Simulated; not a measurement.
Crystal: RbAu.

```
CELL_PARAMETERS angstrom
4.09800 0.00000 0.00000
0.00000 4.09800 0.00000
0.00000 0.00000 4.09800
ATOMIC_POSITIONS crystal
Au 0.00000 0.00000 0.00000
Rb 0.50000 0.50000 0.50000
```

Base run:

```yaml
Program: an electronic-structure code
Functional: r2SCAN
Potentials_or_basis: built-in PAW
Cutoff: "500 eV (not typed: the program's choice for these potentials)"
k_mesh: 7 × 7 × 7
Occupations: fermi-dirac, width 0.05 eV
Spin: no spin polarisation
```

Its results: pressure 0.0 GPa.

Q: The run is repeated on the same cell with these changes: functional from r2SCAN to PBE; cutoff from 500 eV (not typed: the program's choice for these potentials) to 420 eV (not typed: the program's choice for these potentials). What comes out?

A: Pressure 1.0 GPa.

Caveats: the PAW data sets come from PBE, with cores solved anew for the run's functional, which leaves a small shift of forces and pressure (some runs).

Wall time of the runs with 2 atoms in the input: PBE band structure, 3.7 s; r2SCAN band structure, 3.9 s. They ran on 2 threads of Intel Xeon Platinum 8259CL (Skylake/Cascade Lake). Each time covers all that its run computed. The hosts were shared with other jobs. The program was a development build.
